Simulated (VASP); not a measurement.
# TiSe2 (P-3m1) in VASP: further runs

Runs on TiSe2. Level: LDA. Tasks: single point.

The COD entry that gives the cell may itself be a prediction, so a difference from it is no test against experiment.

All numbers are computed with VASP 6.6.1; they aren't measurements. Logs are shortened: lines on timing, memory, paths and dates and some standing lists are left out, and cuts for length are marked.

### Step 1. Starting point

The structure is trigonal, space group P-3m1 (No. 164). The conventional cell has a = 3.536 Å, b = 3.536 Å, c = 6.004 Å, α = 90.00°, β = 90.00°, γ = 120.00°. Around Se (site symmetry 3m) lie 3 Ti at 2.55 Å. Around Ti (site symmetry -3m) lie 6 Se at 2.55 Å.

### Step 2. Single point, LDA, spin-orbit coupling, no magnetisation

INCAR reads:

```
SYSTEM = TiSe2
PREC     = Accurate       ! precision mode
ENCUT    = 750            ! plane-wave cutoff, eV
EDIFF    = 1E-7           ! SCF threshold, eV
ISMEAR   = 0              ! smearing method
SIGMA    = 0.02           ! smearing width, eV
LREAL    = .FALSE.        ! projectors in reciprocal space
LASPH    = .TRUE.         ! aspherical terms in the spheres
NELM     = 100            ! most SCF steps
ALGO     = Normal         ! electronic algorithm
ISIF     = 2              ! what is computed and relaxed
LWAVE    = .FALSE.        ! write WAVECAR
LCHARG   = .FALSE.        ! write CHGCAR
MAGMOM   = 0 0 0 0 0 0 0 0 0 ! initial moments
LORBIT   = 11             ! projections on sites
LSORBIT  = .TRUE.         ! spin-orbit coupling
GGA_COMPAT= .FALSE.      
LMAXMIX  = 4              ! l up to which the mixer works
GGA      = CA             ! functional
NBANDS   = 40             ! bands
```

KPOINTS reads:

```
Automatic mesh
0
G
  9 9 5
  0 0 0
```

POSCAR reads:

```
TiSe2
1.0
    3.5360000000      0.0000000000      0.0000000000
   -1.7680000000      3.0622658278      0.0000000000
    0.0000000000      0.0000000000      6.0040000000
Se Ti
2 1
Direct
    0.6666666667      0.3333333333      0.7448000000
    0.3333333333      0.6666666667      0.2552000000
    0.0000000000      0.0000000000      0.0000000000
```

Potentials or basis: VASP PAW LDA potentials, release 64 (Se, Ti_sv).

The run is started by

```bash
cat potpaw_LDA.64/Se/POTCAR potpaw_LDA.64/Ti_sv/POTCAR > POTCAR
mpirun -np 1 vasp_ncl > vasp.out
```

OUTCAR:

```text
SYSTEM = TiSe2
   PREC = Accurate
   ENCUT = 750
   EDIFF = 1E-7
   ISMEAR = 0
   LREAL = .FALSE.
   LASPH = .TRUE.
   NELM = 100
   ISIF = 2
   LORBIT = 11
   LSORBIT = .TRUE.
   GGA = CA

 Found     50 irreducible k-points:

 Following reciprocal coordinates:
            Coordinates               Weight
  0.000000  0.000000  0.000000      1.000000
  0.111111 -0.000000  0.000000      6.000000
  0.222222  0.000000  0.000000      6.000000
  0.333333 -0.000000  0.000000      6.000000
  0.444444  0.000000  0.000000      6.000000
  0.111111  0.111111  0.000000      6.000000
   k-points           NKPTS =     50   k-points in BZ     NKDIM =     50   number of bands    NBANDS=     40
   number of dos      NEDOS =    301   number of ions     NIONS =      3
   total plane-waves  NPLWV =  55296
   dimension x,y,z NGX =    32 NGY =   32 NGZ =   54
   dimension x,y,z NGXF=    64 NGYF=   64 NGZF=  108
   ions per type =               2   1
   NGX,Y,Z   is equivalent  to a cutoff of  15.04, 15.04, 14.95 a.u.
   NGXF,Y,Z  is equivalent  to a cutoff of  30.09, 30.09, 29.90 a.u.
 SYSTEM =  TiSe2
   PREC   = accura    normal or accurate (medium, high low for compatibility)
   ISTART =      0    job   : 0-new  1-cont  2-samecut
   ICHARG =      2    charge: 1-file 2-atom 10-const
   ISPIN  =      1    spin polarized calculation?
   LNONCOLLINEAR =      T non collinear calculations
   LSORBIT =      T    spin-orbit coupling
   LASPH  =      T    aspherical Exc in radial PAW
   ENCUT  =  750.0 eV  55.12 Ry    7.42 a.u.   7.90  7.90 13.41*2*pi/ulx,y,z
   NELM   =    100;   NELMIN=  2; NELMDL= -5     # of ELM steps
   EDIFF  = 0.1E-06   stopping-criterion for ELM
   LREAL  =      F    real-space projection
   EDIFFG = 0.1E-05   stopping-criterion for IOM
   NSW    =      0    number of steps for IOM
   IBRION =     -1    ionic relax: 0-MD 1-quasi-New 2-CG
   NFREE  =      0    steps in history (QN), initial steepest desc. (CG)
   ISIF   =      2    stress and relaxation
   ISYM   =      2    0-nonsym 1-usesym 2-fastsym
   POTIM  = 0.5000    time-step for ionic-motion
   TEBEG  =    0.0;   TEEND  =   0.0 temperature during run
   PSTRESS=    0.0 pullay stress
   NELECT =      24.0000    total number of electrons
   NUPDOWN=      -1.0000    fix difference up-down
   EMIN   =  10.00;   EMAX   =-10.00  energy-range for DOS
   EFERMI =   0.00;   METHOD = LEGACY
   ISMEAR =     0;   SIGMA  =   0.02  broadening in eV -4-tet -1-fermi 0-gaus
   EFERMI_NEDOS =   21; number of points for ismear=-14 and -15
   IALGO  =     38    algorithm
   IMIX   =      4    mixing-type and parameters
     AMIX     =   0.40;   BMIX     =  1.00
     AMIX_MAG =   1.60;   BMIX_MAG =  1.00
  volume/ion in A,a.u.               =      21.67       146.24
  Fermi-wavevector in a.u.,A,eV,Ry     =   1.174393  2.219280 18.765127  1.379198
[... 284 lines left out ...]
  external PRESSURE =     -45.4310060 kB  Pullay stress =       0.0000000 kB

 VOLUME and BASIS-vectors are now :
 -----------------------------------------------------------------------------
  energy-cutoff  :      750.00
  volume of cell :       65.01
      direct lattice vectors                 reciprocal lattice vectors
     3.536000000  0.000000000  0.000000000     0.282805430  0.163277791  0.000000000
    -1.768000000  3.062265828  0.000000000     0.000000000  0.326555582  0.000000000
     0.000000000  0.000000000  6.004000000     0.000000000  0.000000000  0.166555630

 POSITION                                       TOTAL-FORCE (eV/Angst)
 -----------------------------------------------------------------------------------
      1.76800      1.02076      4.47178         0.000000      0.000000      0.244414
     -0.00000      2.04151      1.53222        -0.000000     -0.000000     -0.244414
      0.00000      0.00000      0.00000         0.000000      0.000000     -0.000000
 -----------------------------------------------------------------------------------
    total drift:                                0.000000     -0.000000      0.000000

  FREE ENERGIE OF THE ION-ELECTRON SYSTEM (eV)
  ---------------------------------------------------
  free  energy   TOTEN  =       -20.3263866053 eV

  energy  without entropy=      -20.3260590942  energy(sigma->0) =      -20.32622285

 Spin-Orbit-Coupling matrix elements

 Ion:    1  E_soc:     -0.0447813
 l=   1
     0.0000000    -0.0075984    -0.0072031
    -0.0075984     0.0000000    -0.0075984
    -0.0072031    -0.0075984     0.0000000
 l=   2
     0.0000000    -0.0000001     0.0000000    -0.0000001     0.0000011
    -0.0000001     0.0000000     0.0000023     0.0000038    -0.0000001
     0.0000000     0.0000023     0.0000000     0.0000023     0.0000000
    -0.0000001     0.0000038     0.0000023     0.0000000    -0.0000001
     0.0000011    -0.0000001     0.0000000    -0.0000001     0.0000000
 l=   3
     0.0000000     0.0000000     0.0000000     0.0000000     0.0000000     0.0000000     0.0000000
     0.0000000     0.0000000     0.0000000     0.0000000     0.0000000     0.0000000     0.0000000
     0.0000000     0.0000000     0.0000000     0.0000000     0.0000000     0.0000000     0.0000000
     0.0000000     0.0000000     0.0000000     0.0000000     0.0000000     0.0000000     0.0000000
[... 29 lines left out ...]
 l=   2
     0.0000000    -0.0000815     0.0000000    -0.0000815    -0.0001344
    -0.0000815     0.0000000    -0.0001321    -0.0001498    -0.0000815
     0.0000000    -0.0001321     0.0000000    -0.0001321     0.0000000
    -0.0000815    -0.0001498    -0.0001321     0.0000000    -0.0000815
    -0.0001344    -0.0000815     0.0000000    -0.0000815     0.0000000
 l=   3
     0.0000000     0.0000000     0.0000000     0.0000000     0.0000000     0.0000000     0.0000000
     0.0000000     0.0000000     0.0000000     0.0000000     0.0000000     0.0000000     0.0000000
     0.0000000     0.0000000     0.0000000     0.0000000     0.0000000     0.0000000     0.0000000
     0.0000000     0.0000000     0.0000000     0.0000000     0.0000000     0.0000000     0.0000000
     0.0000000     0.0000000     0.0000000     0.0000000     0.0000000     0.0000000     0.0000000
     0.0000000     0.0000000     0.0000000     0.0000000     0.0000000     0.0000000     0.0000000
     0.0000000     0.0000000     0.0000000     0.0000000     0.0000000     0.0000000     0.0000000

 total charge

# of ion       s       p       d       tot
------------------------------------------
    1        1.476   2.345   0.035   3.856
    2        1.476   2.345   0.035   3.856
    3        2.182   6.160   1.862  10.204
--------------------------------------------------
tot          5.134  10.850   1.933  17.917

 magnetization (x)

# of ion       s       p       d       tot
------------------------------------------
    1       -0.000   0.000  -0.000   0.000
    2       -0.000   0.000  -0.000   0.000
    3        0.000   0.000   0.000   0.000
--------------------------------------------------
tot         -0.000   0.000  -0.000   0.000

 magnetization (y)

# of ion       s       p       d       tot
------------------------------------------
    1        0.000   0.000   0.000   0.000
    2        0.000   0.000   0.000   0.000
    3        0.000   0.000   0.000   0.000
--------------------------------------------------
tot          0.000   0.000   0.000   0.000

 magnetization (z)

# of ion       s       p       d       tot
------------------------------------------
    1        0.000   0.000   0.000   0.000
    2        0.000   0.000   0.000   0.000
    3        0.000   0.000   0.000   0.000
--------------------------------------------------
tot          0.000   0.000   0.000   0.000
```

OSZICAR:

```text
N       E                     dE             d eps       ncg     rms          rms(c)
DAV:   1     0.281318257233E+03    0.28132E+03   -0.13006E+04  4000   0.155E+03
DAV:   2     0.116617350337E+02   -0.26966E+03   -0.25471E+03  4064   0.406E+02
DAV:   3    -0.209411237412E+02   -0.32603E+02   -0.30821E+02  5784   0.126E+02
DAV:   4    -0.233298761361E+02   -0.23888E+01   -0.23656E+01  5960   0.298E+01
DAV:   5    -0.234222546645E+02   -0.92379E-01   -0.92329E-01  5368   0.455E+00    0.125E+01
DAV:   6    -0.221293817139E+02    0.12929E+01   -0.66505E+00  5120   0.396E+01    0.119E+01
DAV:   7    -0.206544216896E+02    0.14750E+01   -0.49942E+00  4696   0.318E+01    0.509E+00
DAV:   8    -0.203377374849E+02    0.31668E+00   -0.66835E-01  4760   0.106E+01    0.133E+00
DAV:   9    -0.203426229875E+02   -0.48855E-02   -0.10048E-01  4624   0.207E+00    0.114E+00
DAV:  10    -0.203263363295E+02    0.16287E-01   -0.17181E-02  4776   0.198E+00    0.339E-01
DAV:  11    -0.203264303750E+02   -0.94046E-04   -0.28383E-03  4672   0.450E-01    0.127E-01
DAV:  12    -0.203264780695E+02   -0.47695E-04   -0.31334E-04  5584   0.185E-01    0.827E-02
DAV:  13    -0.203263905368E+02    0.87533E-04   -0.85849E-05  4784   0.139E-01    0.231E-02
DAV:  14    -0.203263871166E+02    0.34202E-05   -0.22319E-05  5048   0.436E-02    0.950E-03
DAV:  15    -0.203263869055E+02    0.21111E-06   -0.37563E-06  4968   0.257E-02    0.670E-03
DAV:  16    -0.203263870310E+02   -0.12547E-06   -0.55085E-07  4736   0.469E-03    0.586E-03
DAV:  17    -0.203263866077E+02    0.42325E-06   -0.64921E-07  4808   0.110E-02    0.964E-04
DAV:  18    -0.203263866053E+02    0.23661E-08   -0.75210E-08  3624   0.264E-03
   1 F= -.20326387E+02 E0= -.20326223E+02  d E =-.327511E-03  mag=    -0.0000     0.0000    -0.0000
```

Run time: 4.5 min. Hardware: 1 thread of Intel Xeon 6975P-C (Granite Rapids), shared host; peak memory 0.52 GiB.

The run converged, but some of its settings lie outside the range that counts as converged, so its numbers aren't taken as properties of the crystal.

What came out:

```yaml
Free_energy: -20.3264 eV
Pressure: -4.5 GPa
Largest_force: 0.244 eV/Å
Valence_electrons_inside_the_program's_atomic_spheres: Se 3.86; Ti 10.20
```

### Step 3. Single point, LDA, spin-orbit coupling, no magnetisation

Edit INCAR of step 2 so:

```diff
@@ -2,3 +2,3 @@
 PREC     = Accurate       ! precision mode
-ENCUT    = 750            ! plane-wave cutoff, eV
+ENCUT    = 280            ! plane-wave cutoff, eV
 EDIFF    = 1E-7           ! SCF threshold, eV
```

KPOINTS reads:

```
Automatic mesh
0
G
  4 4 2
  0 0 0
```

POSCAR is that of step 2.

Potentials or basis: VASP PAW LDA potentials, release 64 (Se, Ti_sv).

The run is started by

```bash
cat potpaw_LDA.64/Se/POTCAR potpaw_LDA.64/Ti_sv/POTCAR > POTCAR
mpirun -np 1 vasp_ncl > vasp.out
```

Wall time 15 s (1 thread of Intel Xeon 6975P-C (Granite Rapids), shared host); peak memory 0.17 GiB.

These settings aren't checked as converged: the numbers below hold their error.

Results:

- Free energy: -20.2270 eV
- Largest force: 0.165 eV/Å
- Valence electrons inside the program's atomic spheres: Se 3.85; Ti 10.20

Caveat: the k mesh is coarse (spacing up to 0.52 Å⁻¹), so the values aren't converged; the cutoff is under 1.25 times the usual one of these potentials, so pressure, stress and relaxed cells hold a basis-set (Pulay) error.

### Step 4. Single point, LDA, spin-orbit coupling, no magnetisation

Edit INCAR of step 3 so:

```diff
@@ -2,3 +2,3 @@
 PREC     = Accurate       ! precision mode
-ENCUT    = 280            ! plane-wave cutoff, eV
+ENCUT    = 340            ! plane-wave cutoff, eV
 EDIFF    = 1E-7           ! SCF threshold, eV
```

KPOINTS is that of step 3.

POSCAR is that of step 3.

The run is started by

```bash
cat potpaw_LDA.64/Se/POTCAR potpaw_LDA.64/Ti_sv/POTCAR > POTCAR
mpirun -np 1 vasp_ncl > vasp.out
```

Run time: 16 s. Hardware: 1 thread of Intel Xeon 6975P-C (Granite Rapids), shared host; peak memory 0.2 GiB.

These settings aren't checked as converged: the numbers below hold their error.

Results:

```yaml
Free_energy: -20.2262 eV
Pressure: -4.6 GPa
Largest_force: 0.168 eV/Å
Valence_electrons_inside_the_program's_atomic_spheres: Se 3.85; Ti 10.20
```

Caveat: the k mesh is coarse (spacing up to 0.52 Å⁻¹), so the values aren't converged; the cutoff is under 1.25 times the usual one of these potentials, so pressure, stress and relaxed cells hold a basis-set (Pulay) error.

### Step 5. For comparison

An earlier run on the cell as given: functional PBE; potentials or basis VASP PAW PBE potentials, release 64 (Se, Ti_sv); cutoff 520 eV; k mesh 9 × 9 × 5; occupations fermi-dirac, width 0.05 eV; no spin polarisation.

* Pressure: 1.6 GPa
* Largest force: 0.089 eV/Å
* Band gap on the k mesh: none (metal or under the smearing width)
